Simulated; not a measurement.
Crystal: ScAg4.

```xyz
5
Lattice="-3.2870 3.2870 2.0343 3.2870 -3.2870 2.0343 3.2870 3.2870 -2.0343" Properties=species:S:1:pos:R:3 pbc="T T T"
Ag    2.6296    1.3148    0.0000
Ag    1.9722   -0.6574    2.0343
Ag    0.6574    1.9722    2.0343
Ag    1.3148    3.9444    0.0000
Sc    0.0000    0.0000    0.0000
```

```yaml
Program: an electronic-structure code
Task: single point
Functional: PBE
Potentials_or_basis: built-in PAW
Cutoff: "420 eV (not typed: the program's choice for these potentials)"
k_mesh: 8 × 8 × 8
Occupations: fermi-dirac, width 0.05 eV
Spin: no spin polarisation
```

On this cell: pressure 3.8 GPa; largest force 0.013 eV/Å; band gap on the k mesh none (metal or under the smearing width).

The same run follows on a disturbed copy (atoms moved at random, drawn with an rms of 0.05 Å):

```
CELL_PARAMETERS angstrom
-3.28700 3.28700 2.03430
3.28700 -3.28700 2.03430
3.28700 3.28700 -2.03430
ATOMIC_POSITIONS crystal
Ag 0.20400 0.39571 0.59799
Ag 0.40554 0.79839 0.19761
Ag 0.79318 0.59800 0.39986
Ag 0.59405 0.18874 0.80525
Sc 0.99370 0.99921 0.01984
```

Question: What changes?

Answer: The energy (extrapolated to zero smearing) moves by +13.8 meV/atom; pressure 4.2 GPa; largest force 0.830 eV/Å; band gap on the k mesh none (metal or under the smearing width).

Forces in eV/Å, atoms in the order of the input:
```
Ag   0.394  0.065 -0.161
Ag   0.378 -0.099 -0.278
Ag  -0.046  0.441 -0.043
Ag   0.003 -0.185  0.156
Sc  -0.730 -0.222  0.326
```

Stress tensor (GPa, compression positive):
```
 4.20  0.06 -0.22
 0.06  4.13  0.02
-0.22  0.02  4.23
```

Run times: of two timed runs behind this (PBE single point; inputs of 5 atoms), the shorter took 5.7 s of wall time and the longer 34 s, on 2 threads of Arm Neoverse V2. Launch command: `dft run input.yaml --threads 2 --pin off --max-ram 5120MiB --backend cpu --events-out ev --progress --plain --runs-dir out`. The hosts were shared with other jobs. The program was a development build.
